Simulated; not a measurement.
## CoSi2 as a strained film

Level of theory: DFT PBE, scalar-relativistic, plane waves, PAW. Settings: 420 eV cutoff, 10×10×8 k-mesh, Gaussian smearing of 0.10 eV, no spin polarisation.

The relaxed crystal:

```
CELL_PARAMETERS angstrom
2.67994 2.67994 0.00000
-2.67994 2.67994 0.00000
0.00000 0.00000 5.35988
ATOMIC_POSITIONS crystal
Co 0.00000 0.00000 0.00000
Co 0.50000 0.50000 0.50000
Si 0.00000 0.50000 0.75000
Si 0.50000 0.00000 0.75000
Si 0.50000 0.00000 0.25000
Si 0.00000 0.50000 0.25000
```

The a-b plane is strained alike in both directions, as on a substrate, while c and the atoms relax within the symmetry that the strain leaves. Stress is positive in compression; energies are free energies at the smearing used, per atom. In a metal the modulus and the response of c depend on the k mesh and the smearing, and in simple metals such as Al they can be off by tens of per cent.

```tsv
strain (%)	c (Å)	σ in plane (GPa)	ΔE (meV/atom)
-4.5	5.7047	9.53	34.16
-3.0	5.5783	6.33	14.94
-1.5	5.4639	3.12	3.48
+0.0	5.3599	-0.11	0.00
+1.5	5.2694	-3.24	4.18
+3.0	5.1865	-6.24	15.52
+4.5	5.1169	-9.30	34.11
```

Problem. Get the biaxial modulus twice, from the stresses and from the energies of the innermost pair.

Solution. From stress: M = −Δσ/Δε = (3.12 − (-3.24)) / 0.030 = 212 GPa. Two in-plane directions each store σε/2, so the energy density is Mε²: M = (mean ΔE)/(V ε²) = 3.83 meV / (12.832 Å³ × 0.015²) × 0.16022 GPa Å³/meV = 212 GPa. The two agree.

Problem. How well does Mε², with M from the stresses, predict the outermost points?

Solution. 34.4 meV predicted against 34.2 computed at -4.5 %; 34.4 meV predicted against 34.1 computed at +4.5 %. The departures hold terms beyond second order and the noise of the energies.

Problem. How does c respond, and up to what thickness can a film with 1 % or 2 % misfit stay coherent on a thick substrate?

Solution. c answers with ε_c = −1.21 ε. In an isotropic solid that ratio is 2ν/(1 − ν), so ν = r/(2 + r) = 0.38. A film of thickness h stores Mε²h per area, 21.2 mJ/m² per nm at 1 %. The Matthews–Blakeslee balance for pure edge misfit dislocations, h = b/(8πf(1 + ν)) × (ln(h/b) + 1), with b taken as the in-plane vector a = 3.79 Å, solved by iteration, gives 3.5 nm at f = 1 % and 1.2 nm at 2 %. This is an isotropic estimate in which the moduli cancel; the real Burgers vector, glide system, anisotropy and slow kinetics can shift it by a factor of a few, mostly upward.

Wall time of the runs with 6 atoms in the input, where recorded: PBE single point, 13 s; PBE cell relaxation (6 runs), 65 s to 1.8 min each. They ran on one thread of Arm Neoverse V2. Launch command: `dft run input.yaml --threads 1 --pin off --max-ram 2560MiB --backend cpu --events-out ev --progress --plain --runs-dir out`. This isn't a like-for-like benchmark. The hosts were shared, and the program was a development build.
